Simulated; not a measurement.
## SrH4N2 — Sr-87 nuclear quadrupole resonance

Cell: a computed structure from the Materials Project (it need not be an observed phase), atoms as given.

Space group I4_1/amd:1 (No. 141); a = 5.4675, c = 10.9956 Å.

| site | Wyckoff | site symmetry | x | y | z |
| --- | --- | --- | --- | --- | --- |
| Sr | 4a | -4m2 | 0.0000 | 0.5000 | 0.2500 |
| H | 16h | .m. | 0.1471 | 0.5000 | 0.9541 |
| N | 8e | 2mm. | 0.0000 | 0.5000 | 0.4881 |

One atom of each set is listed; the run and its k-mesh use a cell of 14 atoms with edges of 6.72, 6.72, 6.72 Å.

Method: Kohn–Sham DFT, PBE, plane waves and PAW, scalar-relativistic, 420 eV cutoff, Γ-centred 7×7×7 k-points, Fermi–Dirac smearing 0.02 eV.

Sr-87: I = 9/2, Q = 305.0 mb (year-2017 value). Static lattice, zero field.

Task: Predict the zero-field Sr-87 lines of each site.

Result: For I = 9/2 and η = 0 the lines are |C_Q|/24 times 1, 2, 3 and 4; η shifts the lowest up most.

```
site  atoms  V_zz (10²¹ V/m²)  C_Q (MHz)     η  line frequencies (MHz)
  Sr      2             -3.92      -28.9  0.00  1.21, 2.41, 3.62, 4.82
```

An axis of threefold or higher order runs through Sr, so V_zz lies along it and η is zero.

Without spin–orbit coupling (the program notes it for Sr) the gradients can shift by some per cent, and by up to a factor of two, as the program warns.

Hardware: 1 thread of Arm Neoverse V1 (aarch64; 8 cores open to the job, memory cap 2.5 GiB, no GPU), a shared host with a load of 0.7 a core. Wall time 20 s, CPU time 20 s, peak memory 0.52 GiB.
